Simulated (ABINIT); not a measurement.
# BiTeBr (P3m1) in ABINIT: equation of state

How stiff is BiTeBr in PBEsol, and what volume does it want? The cell is scaled to several volumes.

All numbers are computed with ABINIT 10.8.3 (patched build); they aren't measurements. Logs are shortened: lines on timing, memory, paths and dates and some standing lists are left out, and cuts for length are marked. The log counts tension as positive stress, the text compression.

### Step 1. The structure

The structure is trigonal, space group P3m1 (No. 156). Conventional cell: a = 4.310 Å, b = 4.310 Å, c = 6.808 Å, α = 90.00°, β = 90.00°, γ = 120.00°. Bi (site symmetry 3m) has 3 Te at 3.03 Å and 3 Br at 3.11 Å as nearest neighbours. Around Te (site symmetry 3m) lie 3 Bi at 3.03 Å. Br (site symmetry 3m) is surrounded by 3 Bi at 3.11 Å.

The cell is a database's computed one.

### Step 2. Equation of state, PBEsol

run.abi reads:

```
# Datasets: one volume each
ndtset 7
scalecart1 3*0.9795861087
scalecart2 3*0.9864848297
scalecart3 3*0.9932883884
scalecart4 3*1.0000000000
scalecart5 3*1.0066227096
scalecart6 3*1.0131594038
scalecart7 3*1.0196128224

# Pseudopotentials
pp_dirpath "./"
pseudos "Bi.upf, Te.upf, Br.upf"

# Structure
acell 8.1440112344 8.1440112344 12.8648269044
rprim
     1.0000000000     0.0000000000     0.0000000000
    -0.5000000000     0.8660254038     0.0000000000
     0.0000000000     0.0000000000     1.0000000000
ntypat 3
znucl 83 52 35
natom 3
typat 1 2 3
xred
     0.0000000000     0.0000000000     0.0061479500
     0.3333333333     0.6666666667     0.2609319900
     0.6666666667     0.3333333333     0.7329200600

# Plane-wave basis
ecut 40.0

# k points
kptopt 1
ngkpt 7 7 4
nshiftk 1
shiftk 0.0 0.0 0.0

# Exchange and correlation
ixc -116133

# Bands and occupations
nband 23
occopt 3
tsmear 0.05 eV

# SCF cycle
nstep 100
tolvrs 1.0e-10

# Output
iomode 3
prtwf 0
prtden 0
prteig 0
prtebands 0
prtvol 2
```

Potentials or basis: PseudoDojo NC SR PBEsol v0.4.1 standard.

Launch:

```
$ mpirun --bind-to none -np 4 abinit run.abi > log 2>&1
```

run.abo:

```text
.Version 10.8.3 of ABINIT
 DATASET    1 : space group P3 m 1 (#156); Bravais hP (primitive hexag.)
================================================================================
 Values of the parameters that define the memory need for DATASET  1.
     intxc =       0    ionmov =       0      iscf =       7    lmnmax =       6
     lnmax =       6     mgfft =      72  mpssoang =       3    mqgrid =    3588
     natom =       3  nloc_mem =       1    nspden =       1   nspinor =       1
    nsppol =       1      nsym =       6    n1xccc =    2501    ntypat =       3
    occopt =       3   xclevel =       2
       mpw =        8422          nfft =      165888          nkpt =          28
================================================================================
================================================================================
[... 61 lines left out ...]
 DATASET    7 : space group P3 m 1 (#156); Bravais hP (primitive hexag.)
================================================================================
 Values of the parameters that define the memory need for DATASET  7.
     intxc =       0    ionmov =       0      iscf =       7    lmnmax =       6
     lnmax =       6     mgfft =      80  mpssoang =       3    mqgrid =    3735
     natom =       3  nloc_mem =       1    nspden =       1   nspinor =       1
    nsppol =       1      nsym =       6    n1xccc =    2501    ntypat =       3
    occopt =       3   xclevel =       2
       mpw =        9505          nfft =      184320          nkpt =          28
================================================================================
================================================================================

--------------------------------------------------------------------------------
------------- Echo of variables that govern the present computation ------------
--------------------------------------------------------------------------------
 -outvars: echo values of preprocessed input variables --------
            acell      8.1440112344E+00  8.1440112344E+00  1.2864826904E+01 Bohr
              amu      2.08980370E+02  1.27600000E+02  7.99040000E+01
             ecut      4.00000000E+01 Hartree
              ixc     -116133
           jdtset        1    2    3    4    5    6    7
         kptrlatt        7    0    0      0    7    0      0    0    4
          kptrlen1     5.04088229E+01
          kptrlen2     5.07638263E+01
          kptrlen3     5.11139327E+01
          kptrlen4     5.14593076E+01
          kptrlen5     5.18001077E+01
          kptrlen6     5.21364814E+01
          kptrlen7     5.24685699E+01
            natom           3
            nband          23
           ndtset           7
            ngfft1         48      48      72
            ngfft2         48      48      75
            ngfft3         48      48      75
            ngfft4         48      48      75
            ngfft5         48      48      75
            ngfft6         48      48      80
            ngfft7         48      48      80
             nkpt          28
            nstep         100
             nsym           6
           ntypat           3
           occopt           3
           prtden           0
        prtebands           0
           prteig           0
           prtvol           2
            prtwf           0
            rprim1     9.7958610870E-01  0.0000000000E+00  0.0000000000E+00
                      -4.8979305435E-01  8.4834645534E-01  0.0000000000E+00
                       0.0000000000E+00  0.0000000000E+00  9.7958610870E-01
            rprim2     9.8648482970E-01  0.0000000000E+00  0.0000000000E+00
                      -4.9324241485E-01  8.5432092298E-01  0.0000000000E+00
                       0.0000000000E+00  0.0000000000E+00  9.8648482970E-01
            rprim3     9.9328838840E-01  0.0000000000E+00  0.0000000000E+00
                      -4.9664419420E-01  8.6021297765E-01  0.0000000000E+00
                       0.0000000000E+00  0.0000000000E+00  9.9328838840E-01
            rprim4     1.0000000000E+00  0.0000000000E+00  0.0000000000E+00
                      -5.0000000000E-01  8.6602540380E-01  0.0000000000E+00
                       0.0000000000E+00  0.0000000000E+00  1.0000000000E+00
            rprim5     1.0066227096E+00  0.0000000000E+00  0.0000000000E+00
                      -5.0331135480E-01  8.7176083856E-01  0.0000000000E+00
                       0.0000000000E+00  0.0000000000E+00  1.0066227096E+00
            rprim6     1.0131594038E+00  0.0000000000E+00  0.0000000000E+00
                      -5.0657970190E-01  8.7742178179E-01  0.0000000000E+00
                       0.0000000000E+00  0.0000000000E+00  1.0131594038E+00
            rprim7     1.0196128224E+00  0.0000000000E+00  0.0000000000E+00
                      -5.0980641120E-01  8.8301060624E-01  0.0000000000E+00
                       0.0000000000E+00  0.0000000000E+00  1.0196128224E+00
          spgroup         156
           tolvrs      1.00000000E-10
           tsmear      1.83746611E-03 Hartree
            typat      1  2  3
           xangst1     0.0000000000E+00  0.0000000000E+00  4.0999449409E-02
                      -1.0888286570E-18  2.4373701453E+00  1.7401032740E+00
                       2.1108244642E+00  1.2186850726E+00  4.8876973496E+00
           xangst2     0.0000000000E+00  0.0000000000E+00  4.1288187438E-02
                      -7.8666329559E-17  2.4545352892E+00  1.7523579261E+00
                       2.1256899149E+00  1.2272676446E+00  4.9221188875E+00
           xangst3     0.0000000000E+00  0.0000000000E+00  4.1572942559E-02
                      -7.3959413010E-17  2.4714636539E+00  1.7644435352E+00
                       2.1403503088E+00  1.2357318269E+00  4.9560656080E+00
           xangst4     0.0000000000E+00  0.0000000000E+00  4.1853849340E-02
                      -7.1283356399E-17  2.4881632392E+00  1.7763658126E+00
                       2.1548125738E+00  1.2440816196E+00  4.9895535535E+00
           xangst5     0.0000000000E+00  0.0000000000E+00  4.2131035229E-02
                       8.8025179369E-17  2.5046416217E+00  1.7881301675E+00
                       2.1690832717E+00  1.2523208109E+00  5.0225979177E+00
           xangst6     0.0000000000E+00  0.0000000000E+00  4.2404621044E-02
                       9.0631492840E-17  2.5209059839E+00  1.7997417276E+00
[... 10 lines left out ...]
            xcart3     0.0000000000E+00  0.0000000000E+00  7.8561475684E-02
                      -1.3976303502E-16  4.6703894360E+00  3.3343150461E+00
                       4.0446758971E+00  2.3351947180E+00  9.3656066611E+00
            xcart4     0.0000000000E+00  0.0000000000E+00  7.9092312567E-02
                      -1.3470602093E-16  4.7019470785E+00  3.3568448852E+00
                       4.0720056172E+00  2.3509735393E+00  9.4288897067E+00
            xcart5     0.0000000000E+00  0.0000000000E+00  7.9616117985E-02
                       1.6634348119E-16  4.7330867086E+00  3.3790762940E+00
                       4.0989733279E+00  2.3665433543E+00  9.4913345050E+00
            xcart6     0.0000000000E+00  0.0000000000E+00  8.0133120245E-02
                       1.7126869985E-16  4.7638218988E+00  3.4010189625E+00
                       4.1255907834E+00  2.3819109494E+00  9.5529682737E+00
            xcart7     0.0000000000E+00  0.0000000000E+00  8.0643536046E-02
                       1.7613117264E-16  4.7941655315E+00  3.4226820877E+00
                       4.1518691402E+00  2.3970827658E+00  9.6138168459E+00
             xred      0.0000000000E+00  0.0000000000E+00  6.1479500000E-03
                       3.3333333333E-01  6.6666666667E-01  2.6093199000E-01
                       6.6666666667E-01  3.3333333333E-01  7.3292006000E-01
            znucl       83.00000   52.00000   35.00000

================================================================================

 chkinp: Checking input parameters for consistency, jdtset=   1.

 chkinp: Checking input parameters for consistency, jdtset=   2.
[... 41 lines left out ...]
- pspini: atom type   3  psp file is ./Br.upf
12 -116133 2 -1 1098                          pspcod,pspxc,lmax,lloc,mmax
     nproj     2     2     2

   3.44572221E+03                                ecore*ucvol(ha*bohr**3)
--------------------------------------------------------------------------------

================================================================================

--- !BeginCycle
iteration_state: {dtset: 1, }
solver: {iscf: 7, nstep: 100, nline: 4, wfoptalg: 0, }
tolerances: {tolvrs: 1.00E-10, }
...
[... 3504 lines left out ...]
-Cartesian components of stress tensor (GPa)         [Pressure= -2.9409E+00 GPa]
- sigma(1 1)=  2.98271344E+00  sigma(3 2)=  0.00000000E+00
- sigma(2 2)=  2.98271344E+00  sigma(3 1)=  0.00000000E+00
- sigma(3 3)=  2.85729178E+00  sigma(2 1)=  0.00000000E+00

== END DATASET(S) ==============================================================
================================================================================

 -outvars: echo values of variables after computation  --------
            acell      8.1440112344E+00  8.1440112344E+00  1.2864826904E+01 Bohr
           etotal1    -2.0237382825E+02
           etotal2    -2.0237443777E+02
           etotal3    -2.0237456533E+02
           etotal4    -2.0237426264E+02
           etotal5    -2.0237357648E+02
           etotal6    -2.0237254825E+02
           etotal7    -2.0237121521E+02
            fcart1    -9.0005051729E-29 -5.1964440843E-29 -5.9393882599E-03
                       4.5002525865E-28  2.5982220422E-28  1.0033175750E-02
                      -3.6002020692E-28 -2.0785776337E-28 -4.0937874897E-03
            fcart2     0.0000000000E+00  0.0000000000E+00 -4.2217961165E-03
                      -2.6812687555E-28 -1.5480312377E-28  6.0568502771E-03
                       2.6812687555E-28  1.5480312377E-28 -1.8350541606E-03
            fcart3     1.7752688830E-28 -3.0748559023E-28 -2.6159889693E-03
                      -3.5505377659E-28  6.1497118047E-28  2.3718173190E-03
                       1.7752688830E-28 -3.0748559023E-28  2.4417165030E-04
            fcart4     2.6450309516E-28 -4.5813279957E-28 -1.1138729698E-03
[... 52 lines left out ...]
           xangst3     0.0000000000E+00  0.0000000000E+00  4.1572942559E-02
                      -7.3959413010E-17  2.4714636539E+00  1.7644435352E+00
                       2.1403503088E+00  1.2357318269E+00  4.9560656080E+00
           xangst4     0.0000000000E+00  0.0000000000E+00  4.1853849340E-02
                      -7.1283356399E-17  2.4881632392E+00  1.7763658126E+00
                       2.1548125738E+00  1.2440816196E+00  4.9895535535E+00
           xangst5     0.0000000000E+00  0.0000000000E+00  4.2131035229E-02
                       8.8025179369E-17  2.5046416217E+00  1.7881301675E+00
                       2.1690832717E+00  1.2523208109E+00  5.0225979177E+00
           xangst6     0.0000000000E+00  0.0000000000E+00  4.2404621044E-02
                       9.0631492840E-17  2.5209059839E+00  1.7997417276E+00
                       2.1831686226E+00  1.2604529920E+00  5.0552131035E+00
           xangst7     0.0000000000E+00  0.0000000000E+00  4.2674721453E-02
                       9.3204602629E-17  2.5369631429E+00  1.8112053598E+00
                       2.1970745301E+00  1.2684815714E+00  5.0874127812E+00
             xred      0.0000000000E+00  0.0000000000E+00  6.1479500000E-03
                       3.3333333333E-01  6.6666666667E-01  2.6093199000E-01
                       6.6666666667E-01  3.3333333333E-01  7.3292006000E-01
 Calculation completed.
```

It took 9.2 min on 4 MPI ranks of Arm Neoverse V1, shared host; peak memory 0.68 GiB.

Results:

```yaml
Equilibrium_volume: 35.61 Å³/atom
Bulk_modulus_at_fixed_shape_and_positions: 43 GPa
Pressure_derivative_of_the_bulk_modulus: 4.6
```

Energy against volume, from the lowest point:
```csv
volume (Å³/atom),energy (meV/atom)
34.310,6.69
35.040,1.16
35.770,0.00
36.500,2.75
37.230,8.97
37.960,18.30
38.690,30.39
```

Caveat: pressures at fixed basis lie under the slope of the energies; the cell was scaled at fixed shape and fractional positions, which overstates the stiffness of a crystal with free parameters, most of all of layers and chains; this functional lacks dispersion, which binds the layers, so the pressure and a relaxed spacing across them are unreliable.
